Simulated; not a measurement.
## NiBr2 (R-3m)

Computed with an electronic-structure code (plane waves, PAW): PBE+U, U = 5.0 eV, J = 0.7 eV (Liechtenstein form) on Ni d, fully localised double counting, collinear spin, scalar-relativistic, 420 eV, PAW set soft_2, 6×6×6 mesh, Gaussian smearing of 0.05 eV.

```yaml
crystal:
  lattice:
    - [1.85750, 1.07243, 6.10000]
    - [-1.85750, 1.07243, 6.10000]
    - [0.00000, -2.14486, 6.10000]
  atoms:
    - { symbol: Ni, position: [0.00000, 0.00000, 0.00000] }
    - { symbol: Br, position: [0.25500, 0.25500, 0.25500] }
    - { symbol: Br, position: [0.74500, 0.74500, 0.74500] }
```

The structure is that of a cell as deposited in COD, unrelaxed.

Cell and atoms stay fixed. Atoms count from 1 in the text and from 0 in parts of the program's output.

Two runs on this cell converged from different starts. The ends of their outputs, energies left out (λ are the eigenvalues of a shell's occupation matrix):

Run A:

```
Magnetization: 0.0000 μB (16.0000 up, 16.0000 down)
Absolute magnetization: 1.1974 μB (∫|ρ↑−ρ↓|, with the PAW one-centre terms)
Per-site moments (μB) at R_I (Å): [(-0.00855, 1.06417), (0.00339, 1.06417), (0.00339, 1.06417)]
Fermi energy:    5.620981 eV
--- Forces (eV/Å), atoms counted from 1 ---
  atom   1  Ni     0.00000000     0.00000000     0.00000000
  atom   2  Br     0.00904981    -0.00578290     0.14666462
  atom   3  Br    -0.00904981     0.00578290    -0.14666462
--- Stress (GPa, compression-positive) ---
        0.124073      -0.011696      -0.026601
       -0.011717       0.092789       0.024850
       -0.026608       0.024832       0.933613
  P = ⅓ Tr σ = 0.3835 GPa (3.835 kbar)
--- Löwdin populations: 3 sites ---
  site symbol       q [e]    m [muB]
     0     Ni     17.1163    -0.0094
     1     Br      7.3555     0.0048
     2     Br      7.3555     0.0048
--- Occupation matrices: 1 shell (run DFT+U table (all-electron-ortho-atomic); ε = 2.00e-2, under-converged) ---
  Ni0 d_3D up     Tr n = 4.2298  λ = 0.245 0.995 0.996 0.996 0.997
  Ni0 d_3D dn     Tr n = 4.2387  λ = 0.254 0.995 0.996 0.997 0.997
```

Run B:

```
Magnetization: 2.0000 μB (17.0000 up, 15.0000 down)
Absolute magnetization: 2.0370 μB (∫|ρ↑−ρ↓|, with the PAW one-centre terms)
Per-site moments (μB) at R_I (Å): [(1.60610, 1.06417), (0.14425, 1.06417), (0.14425, 1.06417)]
Fermi energy:    5.752012 eV
--- Forces (eV/Å), atoms counted from 1 ---
  atom   1  Ni     0.00000000     0.00000000     0.00000000
  atom   2  Br     0.00000000     0.00000000     0.08700346
  atom   3  Br     0.00000000     0.00000000    -0.08700346
--- Stress (GPa, compression-positive) ---
        0.564141       0.000000       0.000000
        0.000000       0.564141       0.000000
        0.000000       0.000000       1.402928
  P = ⅓ Tr σ = 0.8437 GPa (8.437 kbar)
--- Löwdin populations: 3 sites ---
  site symbol       q [e]    m [muB]
     0     Ni     17.0580     1.5623
     1     Br      7.3825     0.2203
     2     Br      7.3825     0.2203
--- Occupation matrices: 1 shell (run DFT+U table (all-electron-ortho-atomic); ε = 3.20e-4) ---
  Ni0 d_3D up     Tr n = 4.9895  λ = 0.998 0.998 0.998 0.998 0.998
  Ni0 d_3D dn     Tr n = 3.4092  λ = 0.211 0.211 0.995 0.995 0.996
```

Task: Which run lies higher in energy, by how much, and why?

Result: Run A, by 159.3 meV/atom. Run A has 8 filled d spin orbitals, 0 more of one spin than of the other, a gap of 1.51 eV, no net moment on any site and yet an absolute magnetisation of 1.2 μB: the two spins hold equal charge in differently shaped orbitals; run B has 8 d electrons in filled orbitals, 2 of them unpaired, the high-spin filling, a gap of 2.09 eV and a whole-number cell moment of 2 μB, as a collinear insulator must have. Run A kept 2 symmetry operations, run B 12. Flag on run A: occupations loosely converged. On Ni1, N↑ − N↓ is 0.01 in size in run A against 1.58 in run B: with fewer parallel spins, run A lacks part of the exchange energy behind Hund's first rule. The Hubbard term of the energy is 0.55 eV per cell in run B and 0.62 eV in run A. The two differ by 0.07 eV, within U times the program's tolerance on the occupations (0.02), so the energy difference isn't parted into terms.

With one Ni ion in the cell, Ni moments can't oppose each other.

Run A started from: random orbitals: pairs of harmonics, lower spin (4+4 electrons), moments Ni1 0.30 μB, occupations held until the density converged. Run B started from: random orbitals: single harmonics, high spin, moments Ni1 2.00 μB, occupations held for 12 iterations. At this level the cell was started in 11 ways. Run B holds the lowest state found for this cell, which doesn't make it the ground state. U wasn't fitted or computed for this material, so the results show what this U gives and needn't match the real solid. The program marks an occupation table as loosely converged. A gap on the mesh alone may shrink between mesh points.

Run times: 11 timed runs behind this (inputs of 3 atoms) needed 6.2 s to 5.2 min of wall time each (median 23 s), on 2 threads of Intel Xeon Platinum 8175M (Skylake/Cascade Lake). Launch command: `dft run input.yaml --threads 2 --pin off --max-ram 3072MiB --backend cpu --events-out ev --progress --plain --runs-dir out`. The hosts were shared, and the program was a development build.
